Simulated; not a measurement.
Set up this calculation, as the native input.

```
Task                : relaxation of cell and atoms
Functional          : LDA
Potentials or basis : built-in PAW
Cutoff              : 420 eV (not typed: the program's choice for these potentials)
k mesh              : 10 × 10 × 5
Occupations         : fermi-dirac, width 0.05 eV
Spin                : no spin polarisation
Hubbard terms       : Cu d U = 4.5 eV
Hubbard projectors  : ortho-atomic (the default)
Double counting     : fll (the default)
```

The system is CuO (Tenorite).

```xyz
4
Lattice="2.3447 -1.7134 0.0000 2.3447 1.7134 0.0000 -0.8606 0.0000 5.0594" Properties=species:S:1:pos:R:3 pbc="T T T"
Cu    0.7420   -0.8457    2.5297
Cu    1.1723    0.8457    0.0000
O     1.6421    0.2841    3.8133
O     2.0724   -0.2841    1.2836
```

The input as run:

input.yaml

```yaml
crystal:
  lattice:
    - [2.34465, -1.7134, 0.0]
    - [2.34465, 1.7134, 0.0]
    - [-0.8605543552, 0.0, 5.0594363927]
  atoms:
    - { symbol: Cu, position: [0.4968, 0.0032, 0.5] }
    - { symbol: Cu, position: [0.0032, 0.4968, 0.0] }
    - { symbol: O, position: [0.4056, 0.5714, 0.7537] }
    - { symbol: O, position: [0.5714, 0.4056, 0.2537] }
hamiltonian:
  xc: lda
  pseudopotentials: { kind: paw }
  hubbard: { sites: [{ species: Cu, l: d, u_eff: 4.5 }] }
kpoints:
  mp_grid: { grid: [10, 10, 5] }
scf:
  occupations: { method: fermi_dirac, width: 0.05 }
output:
  forces: true
  stress: true
  eigenvalues: true
  write_density: true
  write_potential: true
  elf: true
  volumetric_format: npy
relax:
  f_tol: 0.01
  max_steps: 40
  cell: { stress_tol: 0.05 }
```

Potentials or basis: built-in PAW.

The run is started by

```bash
$ dft run input.yaml --threads 2 --pin off --max-ram 5632MiB --backend cpu --events-out ev --progress --plain --runs-dir out
```

Results of the run:

```json
{
 "Relaxed volume": "10.40 Å³/atom",
 "Relaxed cell": "a = 2.866 Å, b = 2.866 Å, c = 5.065 Å, α = 90.17°, β = 90.17°, γ = 89.55°",
 "Space group after relaxing (to 0.05 Å)": "P4_2/mmc (No. 131)",
 "Energy gained by relaxing": "41.5 meV/atom",
 "Ionic steps": "26",
 "Pressure after relaxing": "0.0 GPa",
 "Band gap on the k mesh": "none (metal or under the smearing width)"
}
```

Caveat: the plane-wave basis is chosen anew once the cell has moved, so the energies of steps on either side of that aren't comparable; the pressure holds a Pulay correction of +0.9 GPa for the finite cutoff; the run has no spin polarisation; U without spin polarisation on a metal has little footing; the PAW data sets come from PBE, with cores solved anew for the run's functional, which leaves a small shift of forces and pressure.

It took 5.3 min on 2 threads of Arm Neoverse V1, on a shared host, peak memory 0.5 GiB.
